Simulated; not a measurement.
**Defect calculation, host AlP**

Theory: DFT PBE, scalar-relativistic, plane waves, PAW. (420 eV cutoff, 2×2×2 k-mesh, shifted by half a step, Gaussian smearing of 0.01 eV, collinear spin in charge 0, +2 alone)

Host crystal, relaxed:

```
Al P
1.0
     0.00000    2.75367    2.75367
     2.75367    0.00000    2.75367
     2.75367    2.75367    0.00000
Al P
1 1
Direct
  0.00000 0.00000 0.00000
  0.75000 0.75000 0.75000
```

Supercell of 32 atoms, rows in host cell vectors: -1 -1 3; -1 -1 -1; 3 -1 -1. Atoms relax at the host's cell from a start displaced at random by 0.06 Å near the defect, so other minima may exist. The cell is small, so energies carry finite-size errors of tenths of an eV. The host's Kohn–Sham gap is 1.63 eV. Atoms are taken from and returned to the elements' standard states. Charged cells are corrected for image charges with the computed static dielectric tensor (mean 10.4) and aligned with the host's potential at far atoms (alignment terms reach 0.64 eV; the program doubts the alignment in some charges, where it is up to 0.64 eV). No band-filling term is added, and the Fermi level counts from the host's valence band top.

The defect is an interstitial at (0.250, 0.250, 0.250) of the host cell.

```tsv
charge	E_f at the valence band top (eV)	over the neutral state (eV)	moment (μB)	largest move (Å)	atoms near the site
+3	2.96	-1.63	0.00	0.57	3 P at 2.37 Å, 3 Al at 2.58 Å, 1 Al at 2.87 Å
+2	2.67	-1.92	0.50	0.85	1 P at 2.22 Å, 1 P at 2.26 Å, 1 Al at 2.33 Å, 1 Al at 2.69 Å, 1 Al at 2.73 Å, 1 P at 2.98 Å
+1	2.36	-2.23	0.00	1.10	2 P at 2.23 Å, 1 Al at 2.24 Å, 2 Al at 2.88 Å
0	4.59	0.00	3.00	0.09	4 Al at 2.44 Å, 2 P at 2.84 Å, 4 P at 2.85 Å
```

Among the charges computed the stable one is +1 at the valence band top and stays so across the gap. In charge +3, +2 the extra carrier would gain by moving to a band edge of the host, so it isn't bound in the gap. In charge +2 the cell has partly filled bands: a level of the defect may be part filled, the carrier may sit in the host's bands, or levels may cross between the k points, so transitions that involve it are doubtful. Without the alignment that the program doubts, the level (+3/+2) would lie at 0.35 eV, inside the gap, so these runs don't decide whether the defect changes charge there. Other sites of the defect weren't tried. Fractional moments come from partly filled bands of the small cell.

**Question.** Which element is it? Judge by the nearest distance in charge 0 and covalent radii.
A. H
B. P
C. V
D. Ca
E. Mo

**Answer.** B. The nearest neighbour is Al at 2.44 Å, and the summed covalent radii with Al are 2.97 Å for Ca, 1.52 Å for H, 2.75 Å for Mo, 2.28 Å for P, 2.74 Å for V, so P fits best. Bonds can miss such sums by a tenth of an ångström or more.

Timing: 7 of the runs behind this took 1.9 s to 2.8 min of wall time each (median 36 s), on 1 to 4 threads of Arm Neoverse V1 or Intel Xeon 6975P-C (Granite Rapids), where recorded. Among them: PBE single point (32 atoms), 3.9 s on 4 threads; PBE relaxation (4 runs, 33 atoms), 36 s to 2.8 min each on 4 threads. Launch command of the longest: `dft run input.yaml --threads 4 --pin off --max-ram 10240MiB --backend cpu --events-out ev --progress --plain --runs-dir out`. Each time covers all that its run computed. Some machines were shared, and the program was a development build.
